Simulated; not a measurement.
All numbers below come from DFT PBE, scalar-relativistic, plane waves, PAW.

Cutoff 420 eV; k points 14×14×4 on the computed 4-atom cell (Γ-centred); Gaussian smearing, width 0.10 eV; no spin polarisation.

```
In Au
1.0
     3.29371   -0.04381    0.01991
    -1.68479    2.84005   -0.06470
     0.05706   -0.18115    9.32794
In Au
1 3
Direct
  0.66033 0.30489 0.99515
  0.67098 0.34896 0.50164
  0.34097 0.66866 0.25196
  0.32772 0.67750 0.75125
```

Q: Is this geometry at equilibrium? Which atom feels the largest force?

A: It isn't. Atom 1 (In) feels (-0.02, 0.14, 0.32) eV/Å, 0.348 eV/Å in size.

Q: Give all forces and the stress.

A:
```json
{"atom": "In1", "Fx": "-0.021", "Fy": "0.138", "Fz": "0.319"}
{"atom": "Au2", "Fx": "-0.013", "Fy": "-0.008", "Fz": "-0.021"}
{"atom": "Au3", "Fx": "0.017", "Fy": "-0.053", "Fz": "0.020"}
{"atom": "Au4", "Fx": "0.017", "Fy": "-0.077", "Fz": "-0.319"}
```
Stress (GPa, compression positive):
```
-6.47 -0.16 -0.02
-0.16 -6.57  0.58
-0.02  0.58 -9.39
```

Spin–orbit coupling is left out, which can shift energies with elements as heavy as these.

Time and hardware: the PBE single point behind this (4 atoms in its input) took 58 s (wall time) on one thread (processor not recorded). The command was `dft run input.yaml --threads 1 --pin off --max-ram 1331MiB --backend cpu --events-out ev --progress --plain --runs-dir out`. The program was a development build.
